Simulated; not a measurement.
# CsCl: short molecular dynamics

This session takes CsCl and sets out to follow short trajectories in a supercell.

Program: an electronic-structure code. Level of theory: DFT LDA, scalar-relativistic, plane waves, PAW. These are calculated values, not measurements.

## (1) The structure to begin with

Symmetry: Pm-3m, No. 221, cubic system. Conventional cell: a = 4.123 Å, b = 4.123 Å, c = 4.123 Å, α = 90.00°, β = 90.00°, γ = 90.00°. Cs (site symmetry m-3m) has 8 Cl at 3.57 Å as nearest neighbours. Cl (site symmetry m-3m) is surrounded by 8 Cs at 3.57 Å.

As a file:

```xyz
2
Lattice="4.1230 0.0000 0.0000 0.0000 4.1230 0.0000 0.0000 0.0000 4.1230" Properties=species:S:1:pos:R:3 pbc="T T T"
Cs    0.0000    0.0000    0.0000
Cl    2.0615    2.0615    2.0615
```

The structure comes from the Crystallography Open Database.

## (2) Probe: one point at the start

input.yaml reads:

```yaml
crystal:
  lattice:
    - [4.123, 0.0, 0.0]
    - [0.0, 4.123, 0.0]
    - [0.0, 0.0, 4.123]
  atoms:
    - { symbol: Cs, position: [0.0, 0.0, 0.0] }
    - { symbol: Cl, position: [0.5, 0.5, 0.5] }
basis:
  ecutwfc: 420
kpoints:
  mp_grid: { grid: [4, 4, 4] }
hamiltonian:
  xc: lda
scf:
  occupations: { method: gaussian, width: 0.1 }
output:
  forces: true
  stress: true
  eigenvalues: true
```

Command:

```console
$ dft run input.yaml --threads 4 --pin off --max-ram 5120MiB --backend cpu --events-out ev --progress --plain --runs-dir out
```

What it wrote:

```text
[... 31 lines left out ...]
SCF 1 converged in 6 iterations: F = -6552.923488 eV  dr2 = 3.95e-9
SCF converged after 6 iterations
Free energy (F): -6552.923488 eV
Harris-Foulkes:  -6552.923488 eV  (|F-HF|=2.84e-9)
Internal energy: -6552.923488 eV  (E = F + TS)
E sigma→0 (E₀):  -6552.923488 eV
Fermi energy:    5.158943 eV
--- Per-component energies (eV) ---
  E_band       = -58.428755
  E_kinetic    = 303.705245
  E_local      = -428.970781  (includes V_loc(G=0)·N_el)
  E_nonlocal   = 62.705807
  E_hartree    = 137.187177
  E_xc         = -279.343705
  E_vxc        = -248.892242  (∫ρ·V_xc dr)
  E_paw        = -5528.114543  (= ΣΔE_a)
  E_vpaw       = -21.352517  (= ΣTr[D̂ρ^β])
  E_aug_tail   = 0.000099  (compensation charges beyond the density's cutoff)
  E_ewald      = -820.553834
  E_core_change = 0.461048  (= ΣΔE_core)
  E_smearing   = -0.000000  (= −TS)
  E_closure    = -0.000000  (closes the sum)
  Σ components = -6552.923488   (vs F -6552.923488, Δ=0.00e0)
--- Forces (eV/Å), atoms counted from 1 ---
  atom   1  Cs    -0.00000000     0.00000000     0.00000000
  atom   2  Cl     0.00000000     0.00000000    -0.00000000
  max |Σ_I F_I| component: 1.06e-29 eV/Å
--- Stress (GPa, compression-positive) ---
       -2.093592      -0.000000       0.000000
        0.000000      -2.093592       0.000000
        0.000000       0.000000      -2.093592
  P = ⅓ Tr σ = -2.0936 GPa (-20.936 kbar)
--- Band table (eV; the first three rows and the last of 10) ---
  k-point 0: bands = ["-16.6568", "-9.3761", "-3.0718", "-3.0718", "-3.0718", "2.7354", "2.7354", "2.7354", "7.5802", "7.8764", "7.8764", "12.6856"]
  k-point 1: bands = ["-16.6151", "-9.3978", "-3.3709", "-2.9978", "-2.9978", "2.0377", "2.6157", "2.6157", "8.2815", "8.8185", "9.3077", "12.2597"]
  k-point 2: bands = ["-16.5726", "-9.4240", "-3.6263", "-2.9204", "-2.9204", "1.4928", "2.4889", "2.4889", "8.9330", "10.0837", "11.2729", "11.4164"]
  k-point 9: bands = ["-16.4335", "-9.2003", "-3.6294", "-3.6294", "-3.6294", "1.5852", "1.5852", "1.5852", "11.0741", "11.0741", "11.0741", "12.8633"]
```

Run time: 0.73 s. Hardware: 4 threads of an Arm CPU, shared host; peak memory 0.3 GiB.

The cell is taken as given, not relaxed at this level.

## (3) Reference: the perfect supercell

input.yaml reads:

```yaml
crystal:
  lattice:
    - [0.0, 0.0, -8.246]
    - [0.0, -8.246, 0.0]
    - [-8.246, 0.0, 0.0]
  atoms:
    - { symbol: Cs, position: [0.5, 0.5, 0.5] }
    - { symbol: Cs, position: [0.0, 0.5, 0.5] }
    - { symbol: Cs, position: [0.5, 0.0, 0.5] }
    - { symbol: Cs, position: [0.0, 0.0, 0.5] }
    - { symbol: Cs, position: [0.5, 0.5, 0.0] }
    - { symbol: Cs, position: [0.0, 0.5, 0.0] }
    - { symbol: Cs, position: [0.5, 0.0, 0.0] }
    - { symbol: Cs, position: [0.0, 0.0, 0.0] }
    - { symbol: Cl, position: [0.25, 0.25, 0.25] }
    - { symbol: Cl, position: [0.75, 0.25, 0.25] }
    - { symbol: Cl, position: [0.25, 0.75, 0.25] }
    - { symbol: Cl, position: [0.75, 0.75, 0.25] }
    - { symbol: Cl, position: [0.25, 0.25, 0.75] }
    - { symbol: Cl, position: [0.75, 0.25, 0.75] }
    - { symbol: Cl, position: [0.25, 0.75, 0.75] }
    - { symbol: Cl, position: [0.75, 0.75, 0.75] }
  symmetry: { detect: false }
basis:
  ecutwfc: 420
kpoints:
  mp_grid: { grid: [1, 1, 1], shift: [0.0, 0.0, 0.0] }
hamiltonian:
  xc: lda
scf:
  occupations: { method: gaussian, width: 0.1 }
output:
  forces: true
  stress: true
  eigenvalues: true
```

Command:

```console
$ dft run input.yaml --threads 4 --pin off --max-ram 5120MiB --backend cpu --events-out ev --progress --plain --runs-dir out
```

What it wrote:

```text
Warning: RAYON_NUM_THREADS=4 ignored (pool sized by the plan → 4); use --threads N
Engine: dft, aarch64-unknown-linux-gnu
Pseudopotentials: kind: paw
Pseudopotential: Cs, paw, valence charge 9, recommended cutoff 420 eV (normal), Cs.paw
Pseudopotential: Cl, paw, valence charge 7, recommended cutoff 420 eV (normal), Cl.paw
Functional definition: SPW92
  exchange = slater_x
  correlation = pw_c
Crystal: 16 atoms, lattice volume = 560.699 Å³
Basis set: ecut = 420 eV, 11019 PW (Γ)
Bands: 80, of which v1, the nominal top of the filled ones, is band 64 counted from 1 (63 counted from 0)
Symmetry: 1 space group operations
k-points: 1
Non-local potential: Cs, projectors of the file, l = 0: 3, l = 1: 2, l = 2: 2, l = 3: 2
Non-local potential: Cl, projectors of the file, l = 0: 2, l = 1: 2, l = 2: 2
PAW form: soft (Blöchl's): semilocal exchange-correlation on the pseudo side does not see the compensation charge
PAW frozen core: Cs, regenerated for the run's functional, and the local potential with it (the file was generated under x = pbe(κ = 0.804, μ = 0.2195149727645171), c = pbe(β = 0.06672455060314922))
PAW frozen core: Cl, regenerated for the run's functional, and the local potential with it (the file was generated under x = pbe(κ = 0.804, μ = 0.2195149727645171), c = pbe(β = 0.06672455060314922))
PAW one-centre angular grid: Cs, 194 points (default); XC on 64 Gauss nodes
PAW one-centre angular grid: Cl, 110 points (default); XC on 64 Gauss nodes
Initial density: superposition of atomic densities (neutral atoms: chi_scale 0, normalization atom), corrected by the library's trained network
Initial wavefunctions: pseudopotential atomic-orbital guess
Functional: x = slater, c = lda
SCF iter   1: F=—  HF=-52422.276743 eV  |F-HF|=—  |Δ(HF+E_count)|=         —  Δρ=4.21e-3  dr2=7.46e-2  ethr=1.77e-3  ⟨swp⟩=15.0  Hψ=453  notcnv=0
preconditioner: auto → Resta (q_TF=auto, 2.133 Å⁻¹)  ε∞=3.5  [insulator: Δε(μ)=4.714 eV  Ē_g=10.582 eV  σ=0.100 eV  W_gap=1.00  n_scr=80 (ndim 8)  ℏωp=16.6 eV  f_vac=0.000  D(μ)=0.00/eV (n_scr^D=0)  ε∞_Penn≈3.5]
SCF iter   2: F=—  HF=-52422.253633 eV  |F-HF|=—  |Δ(HF+E_count)|=   2.31e-2  Δρ=2.29e-3  dr2=2.12e-2  ethr=5.82e-5  ⟨swp⟩=3.0  Hψ=157  notcnv=0
SCF iter   3: F=—  HF=-52422.247772 eV  |F-HF|=—  |Δ(HF+E_count)|=   5.86e-3  Δρ=3.47e-4  dr2=6.28e-4  ethr=1.65e-5  ⟨swp⟩=2.0  Hψ=97  notcnv=0
automatic band count: iteration 3 solves 74 bands in place of 80: the levels show a gap, and the empty bands left out lie too high to hold charge; the band table lists the bands solved (type scf.n_extra_bands for more)
SCF iter   4: F=—  HF=-52422.247663 eV  |F-HF|=—  |Δ(HF+E_count)|=   1.09e-4  Δρ=9.14e-5  dr2=6.46e-5  ethr=4.91e-7  ⟨swp⟩=2.0  Hψ=126  notcnv=0
SCF iter   5: F=—  HF=-52422.248240 eV  |F-HF|=—  |Δ(HF+E_count)|=   5.77e-4  Δρ=2.74e-5  dr2=3.70e-6  ethr=5.05e-8  ⟨swp⟩=3.0  Hψ=137  notcnv=0
SCF iter   6: F=—  HF=-52422.248240 eV  |F-HF|=—  |Δ(HF+E_count)|=   8.56e-7  Δρ=4.78e-6  dr2=1.18e-7  ethr=2.89e-9  ⟨swp⟩=2.0  Hψ=128  notcnv=0
SCF iter   7: F=-52422.248241 eV  HF=-52422.248241 eV  |F-HF|=6.79e-9  |Δ(HF+E_count)|=   7.88e-8  Δρ=1.42e-6  dr2=1.44e-8  ethr=7.81e-11  ⟨swp⟩=9.0  Hψ=313  notcnv=0
SCF 1 converged in 7 iterations: F = -52422.248241 eV  dr2 = 1.44e-8
SCF converged after 7 iterations
Free energy (F): -52422.248241 eV
Harris-Foulkes:  -52422.248241 eV  (|F-HF|=6.79e-9)
Internal energy: -52422.248241 eV  (E = F + TS)
E sigma→0 (E₀):  -52422.248241 eV
Fermi energy:    5.205038 eV
--- Per-component energies (eV) ---
  E_band       = -461.238974
  E_kinetic    = 2435.691846
  E_local      = -3440.286839  (includes V_loc(G=0)·N_el)
  E_nonlocal   = 501.725587
  E_hartree    = 1102.968901
  E_xc         = -2236.244076
  E_vxc        = -1993.058615  (∫ρ·V_xc dr)
  E_paw        = -44225.362153  (= ΣΔE_a)
  E_vpaw       = -171.250075  (= ΣTr[D̂ρ^β])
  E_aug_tail   = 0.000787  (compensation charges beyond the density's cutoff)
  E_ewald      = -6564.430675
  E_core_change = 3.688384  (= ΣΔE_core)
  E_smearing   = -0.000000  (= −TS)
  E_closure    = -0.000000  (closes the sum)
  Σ components = -52422.248241   (vs F -52422.248241, Δ=0.00e0)
--- Forces (eV/Å), atoms counted from 1 ---
  atom   1  Cs     0.00000324    -0.00000530     0.00000088
  atom   2  Cs     0.00000080     0.00000257    -0.00000146
  atom   3  Cs    -0.00000345     0.00000263    -0.00000385
  atom   4  Cs     0.00000154    -0.00000266     0.00000135
  atom   5  Cs    -0.00000126     0.00000183     0.00000280
  atom   6  Cs     0.00000102     0.00000231    -0.00000208
  atom   7  Cs     0.00000376    -0.00000102    -0.00000205
  atom   8  Cs    -0.00000109    -0.00000242     0.00000269
  atom   9  Cl     0.00000243    -0.00000140     0.00000086
  atom  10  Cl     0.00000190    -0.00000309    -0.00000052
  atom  11  Cl     0.00000397     0.00000113     0.00000164
  atom  12  Cl     0.00000393     0.00000299    -0.00000126
  atom  13  Cl    -0.00000242    -0.00000135     0.00000010
  atom  14  Cl    -0.00000277    -0.00000252     0.00000039
  atom  15  Cl    -0.00000397     0.00000126     0.00000087
  atom  16  Cl    -0.00000428     0.00000251    -0.00000065
  max |Σ_I F_I| component: 3.37e-6 eV/Å
--- Stress (GPa, compression-positive) ---
       -1.141761      -0.000000      -0.000000
       -0.000000      -1.141766      -0.000000
       -0.000000      -0.000000      -1.141758
  P = ⅓ Tr σ = -1.1418 GPa (-11.418 kbar)
--- Band table (eV) ---
  k-point 0: bands = ["-16.6484", "-16.5643", "-16.5643", "-16.5643", "-16.4925", "-16.4925", "-16.4925", "-16.4250", "-9.3379", "-9.3379", "-9.3378", "-9.2886", "-9.1951", "-9.1950", "-9.1950", "-9.1103", "-3.8797", "-3.8797", "-3.8797", "-3.8797", "-3.8797", "-3.8797", "-3.6256", "-3.6256", "-3.6256", "-3.6191", "-3.6191", "-3.6191", "-3.0666", "-3.0666", "-3.0666", "-2.9162", "-2.9162", "-2.9162", "-2.9162", "-2.9162", "-2.9162", "-2.8231", "-2.8231", "-2.8231", "1.5531", "1.5531", "1.5531", "1.6469", "1.6469", "1.6469", "2.3620", "2.3620", "2.3620", "2.3620", "2.3620", "2.3620", "2.5606", "2.5606", "2.5606", "2.5606", "2.5606", "2.5607", "2.7465", "2.7465", "2.7465", "2.8086", "2.8086", "2.8086", "7.5992", "7.8831", "7.8831", "8.3957", "8.3957", "8.3957", "8.5167", "8.5167", "8.5167", "8.9337"]
```

It took 1.9 s on 4 threads of an Arm CPU, shared host; peak memory 0.46 GiB.

## (4) Dynamics at 600 K

90 steps of 3 fs with a Langevin thermostat, velocities drawn for 600 K, at 1.01 times the reference volume.

input.yaml: that of step 3 with these lines changed.

```diff
@@ -2,5 +2,5 @@
   lattice:
-    - [0.0, 0.0, -8.246]
-    - [0.0, -8.246, 0.0]
-    - [-8.246, 0.0, 0.0]
+    - [0.0, 0.0, -8.2733955501]
+    - [0.0, -8.2733955501, 0.0]
+    - [-8.2733955501, 0.0, 0.0]
   atoms:
@@ -22,3 +22,2 @@
     - { symbol: Cl, position: [0.75, 0.75, 0.75] }
-  symmetry: { detect: false }
 basis:
@@ -30,3 +29,5 @@
 scf:
-  occupations: { method: gaussian, width: 0.1 }
+  occupations: { method: fermi_dirac, width: 0.0517 }
+  lower_state_search: "off"
+  convergence: { dr2_threshold: 1.0e-07 }
 output:
@@ -34,2 +35,9 @@
   stress: true
-  eigenvalues: true
+md:
+  timestep: 3.0
+  n_steps: 90
+  ensemble: nvt_langevin
+  temperature: 600.0
+  friction: 0.02
+  initial_velocities: maxwell_boltzmann
+  seed: 53608
```

Command:

```console
$ dft run input.yaml --threads 4 --pin off --max-ram 5120MiB --backend cpu --events-out ev --progress --plain --runs-dir out
```

What it wrote:

```text
Warning: md: disabling space-group detection — thermal motion breaks the input geometry's symmetry, so no spatial operation reduces the k-mesh or symmetrises the density; time reversal is kept, so that k and −k are solved as one point where they differ and the mesh holds both, and exact exchange and, on two spinor components, a DFT+U term hold to it where the run has them: on two components no moment then forms, and a state that bears one, which a typed moment (crystal.atoms[].spin; refused beside efield: under a hybrid functional) reaches, can lie lower, under hf by electronvolts; crystal.symmetry.detect: false (a key that needs symmetry detection or time reversal refuses this as the deck is read) with time_reversal: false beside it drops time reversal too
Warning: output.stress: scf.convergence.dr2_threshold = 1e-7 eV (the SCF's general default) is looser than the 1.6e-9 eV advised for a printed stress (1e-10 eV for each atom of the cell: 16). What an SCF threshold leaves in a stress goes as its square root, and in the free energy as the threshold itself, and one threshold admits the most on a small cell: of the crystals measured, under no hybrid functional and no lock of the moments, on runs that ended without the residual-converged pass, on stresses that held no estimate of that error, the worst erred by over 100 MPa in a component at 1e-7 eV an atom and by under 5 at 1e-10. Set scf.convergence.dr2_threshold to 1.6e-9 eV or tighter. The threshold is an SCF's pass mark: one that does not reach it within its budget of iterations ends unconverged, or closes short of it on a stop that the run arms, and scf.convergence.dr2_threshold's page says what that costs each kind of run
Warning: RAYON_NUM_THREADS=4 ignored (pool sized by the plan → 4); use --threads N
[... 7 set-up lines as earlier in the session ...]
Crystal: 16 atoms, lattice volume = 566.306 Å³
Basis set: ecut = 420 eV, 11067 PW (Γ)
Bands: 80, of which v1, the nominal top of the filled ones, is band 64 counted from 1 (63 counted from 0)
[... 1 set-up line as earlier in the session ...]
k-points: 1
[... 10 set-up lines as earlier in the session ...]
SCF iter   1: F=—  HF=-52422.231541 eV  |F-HF|=—  |Δ(HF+E_count)|=         —  Δρ=4.21e-3  dr2=7.74e-2  ethr=1.77e-3  ⟨swp⟩=15.0  Hψ=489  notcnv=0
preconditioner: auto → Resta (q_TF=auto, 2.129 Å⁻¹)  ε∞=3.4  [insulator: Δε(μ)=4.668 eV  Ē_g=10.565 eV  σ=0.052 eV  W_gap=1.00  n_scr=80 (ndim 8)  ℏωp=16.5 eV  f_vac=0.000  D(μ)=0.00/eV (n_scr^D=0)  ε∞_Penn≈3.4]
SCF iter   2: F=—  HF=-52422.210759 eV  |F-HF|=—  |Δ(HF+E_count)|=   2.08e-2  Δρ=2.29e-3  dr2=2.11e-2  ethr=6.05e-5  ⟨swp⟩=2.0  Hψ=156  notcnv=0
SCF iter   3: F=—  HF=-52422.204946 eV  |F-HF|=—  |Δ(HF+E_count)|=   5.81e-3  Δρ=3.37e-4  dr2=6.56e-4  ethr=1.65e-5  ⟨swp⟩=3.0  Hψ=148  notcnv=0
SCF iter   4: F=—  HF=-52422.204776 eV  |F-HF|=—  |Δ(HF+E_count)|=   1.70e-4  Δρ=8.83e-5  dr2=5.90e-5  ethr=5.13e-7  ⟨swp⟩=2.0  Hψ=115  notcnv=0
SCF iter   5: F=—  HF=-52422.205379 eV  |F-HF|=—  |Δ(HF+E_count)|=   6.02e-4  Δρ=2.87e-5  dr2=4.29e-6  ethr=4.61e-8  ⟨swp⟩=2.0  Hψ=129  notcnv=0
SCF iter   6: F=—  HF=-52422.205379 eV  |F-HF|=—  |Δ(HF+E_count)|=   5.92e-7  Δρ=4.41e-6  dr2=1.26e-7  ethr=3.35e-9  ⟨swp⟩=2.0  Hψ=130  notcnv=0
SCF iter   7: F=-52422.205379 eV  HF=-52422.205379 eV  |F-HF|=4.16e-9  |Δ(HF+E_count)|=   4.93e-8  Δρ=1.20e-6  dr2=9.85e-9  ethr=7.81e-11  ⟨swp⟩=4.0  Hψ=268  notcnv=0
SCF 1 converged in 7 iterations: F = -52422.205379 eV  dr2 = 9.85e-9
md step     0: t =     0.00 fs  T =   562.5 K  F+E_penalty+E_count = -52422.20537944 eV  E_kin = 1.163340 eV  P_inst = -1.0849 GPa  (7 SCF iters)
Initial density: handed on by an earlier stage of this run
Initial wavefunctions: those handed on with the density
iter 1 solved again at ethr=4.03e-6 eV; its pass at ethr=3.10e-3 eV (dr2=5.16e-3 eV) is discarded
SCF iter   1: F=—  HF=-52422.204940 eV  |F-HF|=—  |Δ(HF+E_count)|=         —  Δρ=7.07e-4  dr2=4.75e-3  ethr=4.03e-6  ⟨swp⟩=2.0  Hψ=356  notcnv=0
preconditioner: auto → Resta (q_TF=auto, 2.129 Å⁻¹)  ε∞=3.4  [insulator: Δε(μ)=4.745 eV  Ē_g=10.602 eV  σ=0.052 eV  W_gap=1.00  n_scr=80 (ndim 8)  ℏωp=16.5 eV  f_vac=0.000  D(μ)=0.00/eV (n_scr^D=0)  ε∞_Penn≈3.4]
SCF iter   2: F=—  HF=-52422.203713 eV  |F-HF|=—  |Δ(HF+E_count)|=   1.23e-3  Δρ=3.06e-4  dr2=6.70e-4  ethr=3.71e-6  ⟨swp⟩=2.0  Hψ=104  notcnv=0
SCF iter   3: F=—  HF=-52422.203559 eV  |F-HF|=—  |Δ(HF+E_count)|=   1.54e-4  Δρ=6.77e-5  dr2=2.20e-5  ethr=5.24e-7  ⟨swp⟩=2.0  Hψ=126  notcnv=0
SCF iter   4: F=—  HF=-52422.204047 eV  |F-HF|=—  |Δ(HF+E_count)|=   4.88e-4  Δρ=9.55e-6  dr2=1.24e-6  ethr=1.72e-8  ⟨swp⟩=3.0  Hψ=152  notcnv=0
SCF iter   5: F=-52422.204047 eV  HF=-52422.204047 eV  |F-HF|=2.69e-10  |Δ(HF+E_count)|=   7.06e-9  Δρ=2.58e-6  dr2=3.71e-8  ethr=7.81e-11  ⟨swp⟩=5.0  Hψ=277  notcnv=0
SCF 2 converged in 5 iterations: F = -52422.204047 eV  dr2 = 3.71e-8
md step     1: t =     3.00 fs  T =   546.0 K  F+E_penalty+E_count = -52422.20404676 eV  E_kin = 1.129137 eV  P_inst = -1.0897 GPa  (5 SCF iters)
iter 1 solved again at ethr=4.11e-6 eV; its pass at ethr=3.10e-3 eV (dr2=5.25e-3 eV) is discarded
SCF iter   1: F=—  HF=-52422.201068 eV  |F-HF|=—  |Δ(HF+E_count)|=         —  Δρ=6.97e-4  dr2=4.88e-3  ethr=4.11e-6  ⟨swp⟩=3.0  Hψ=493  notcnv=0
preconditioner: auto → Resta (q_TF=auto, 2.129 Å⁻¹)  ε∞=3.4  [insulator: Δε(μ)=4.743 eV  Ē_g=10.601 eV  σ=0.052 eV  W_gap=1.00  n_scr=80 (ndim 8)  ℏωp=16.5 eV  f_vac=0.000  D(μ)=0.00/eV (n_scr^D=0)  ε∞_Penn≈3.4]
SCF iter   2: F=—  HF=-52422.199814 eV  |F-HF|=—  |Δ(HF+E_count)|=   1.25e-3  Δρ=3.01e-4  dr2=7.10e-4  ethr=3.81e-6  ⟨swp⟩=2.0  Hψ=104  notcnv=0
SCF iter   3: F=—  HF=-52422.199600 eV  |F-HF|=—  |Δ(HF+E_count)|=   2.14e-4  Δρ=6.57e-5  dr2=2.17e-5  ethr=5.55e-7  ⟨swp⟩=2.0  Hψ=126  notcnv=0
SCF iter   4: F=—  HF=-52422.200155 eV  |F-HF|=—  |Δ(HF+E_count)|=   5.55e-4  Δρ=1.00e-5  dr2=1.48e-6  ethr=1.70e-8  ⟨swp⟩=2.0  Hψ=91  notcnv=0
SCF iter   5: F=-52422.200155 eV  HF=-52422.200155 eV  |F-HF|=2.88e-9  |Δ(HF+E_count)|=   4.61e-8  Δρ=2.87e-6  dr2=4.95e-8  ethr=7.81e-11  ⟨swp⟩=3.0  Hψ=333  notcnv=0
SCF 3 converged in 5 iterations: F = -52422.200155 eV  dr2 = 4.95e-8
md step     2: t =     6.00 fs  T =   555.4 K  F+E_penalty+E_count = -52422.20015516 eV  E_kin = 1.148673 eV  P_inst = -1.0812 GPa  (5 SCF iters)
[... from here on, the SCF cycles and remarks between the steps are left out ...]
md step     3: t =     9.00 fs  T =   619.2 K  F+E_penalty+E_count = -52422.19343837 eV  E_kin = 1.280675 eV  P_inst = -1.0481 GPa  (5 SCF iters)
md step     4: t =    12.00 fs  T =   514.6 K  F+E_penalty+E_count = -52422.18442484 eV  E_kin = 1.064334 eV  P_inst = -1.0782 GPa  (5 SCF iters)
md step     5: t =    15.00 fs  T =   487.3 K  F+E_penalty+E_count = -52422.17428331 eV  E_kin = 1.007871 eV  P_inst = -1.0779 GPa  (4 SCF iters)
md step     6: t =    18.00 fs  T =   599.4 K  F+E_penalty+E_count = -52422.16203753 eV  E_kin = 1.239607 eV  P_inst = -1.0223 GPa  (4 SCF iters)
md step     7: t =    21.00 fs  T =   585.2 K  F+E_penalty+E_count = -52422.14709389 eV  E_kin = 1.210204 eV  P_inst = -1.0131 GPa  (4 SCF iters)
md step     8: t =    24.00 fs  T =   530.2 K  F+E_penalty+E_count = -52422.13111681 eV  E_kin = 1.096444 eV  P_inst = -1.0189 GPa  (4 SCF iters)
md step     9: t =    27.00 fs  T =   451.4 K  F+E_penalty+E_count = -52422.11549149 eV  E_kin = 0.933466 eV  P_inst = -1.0350 GPa  (4 SCF iters)
md step    10: t =    30.00 fs  T =   403.7 K  F+E_penalty+E_count = -52422.10096837 eV  E_kin = 0.835018 eV  P_inst = -1.0423 GPa  (5 SCF iters)
md step    11: t =    33.00 fs  T =   385.1 K  F+E_penalty+E_count = -52422.08676158 eV  E_kin = 0.796377 eV  P_inst = -1.0396 GPa  (4 SCF iters)
md step    12: t =    36.00 fs  T =   450.8 K  F+E_penalty+E_count = -52422.07065271 eV  E_kin = 0.932291 eV  P_inst = -1.0018 GPa  (4 SCF iters)
md step    13: t =    39.00 fs  T =   398.9 K  F+E_penalty+E_count = -52422.05377677 eV  E_kin = 0.825025 eV  P_inst = -1.0075 GPa  (4 SCF iters)
md step    14: t =    42.00 fs  T =   343.3 K  F+E_penalty+E_count = -52422.04004669 eV  E_kin = 0.710096 eV  P_inst = -1.0132 GPa  (4 SCF iters)
md step    15: t =    45.00 fs  T =   473.1 K  F+E_penalty+E_count = -52422.02624229 eV  E_kin = 0.978375 eV  P_inst = -0.9454 GPa  (4 SCF iters)
md step    16: t =    48.00 fs  T =   477.1 K  F+E_penalty+E_count = -52422.01027945 eV  E_kin = 0.986634 eV  P_inst = -0.9240 GPa  (4 SCF iters)
md step    17: t =    51.00 fs  T =   440.3 K  F+E_penalty+E_count = -52421.99509581 eV  E_kin = 0.910564 eV  P_inst = -0.9174 GPa  (4 SCF iters)
md step    18: t =    54.00 fs  T =   431.8 K  F+E_penalty+E_count = -52421.98170783 eV  E_kin = 0.893115 eV  P_inst = -0.9013 GPa  (4 SCF iters)
md step    19: t =    57.00 fs  T =   491.6 K  F+E_penalty+E_count = -52421.96897489 eV  E_kin = 1.016703 eV  P_inst = -0.8589 GPa  (4 SCF iters)
md step    20: t =    60.00 fs  T =   466.7 K  F+E_penalty+E_count = -52421.95401523 eV  E_kin = 0.965115 eV  P_inst = -0.8460 GPa  (5 SCF iters)
md step    21: t =    63.00 fs  T =   430.4 K  F+E_penalty+E_count = -52421.93807695 eV  E_kin = 0.890145 eV  P_inst = -0.8363 GPa  (4 SCF iters)
md step    22: t =    66.00 fs  T =   435.6 K  F+E_penalty+E_count = -52421.92336741 eV  E_kin = 0.900925 eV  P_inst = -0.8165 GPa  (4 SCF iters)
md step    23: t =    69.00 fs  T =   448.5 K  F+E_penalty+E_count = -52421.90885393 eV  E_kin = 0.927654 eV  P_inst = -0.7991 GPa  (5 SCF iters)
```

[end of part 1 of 2]
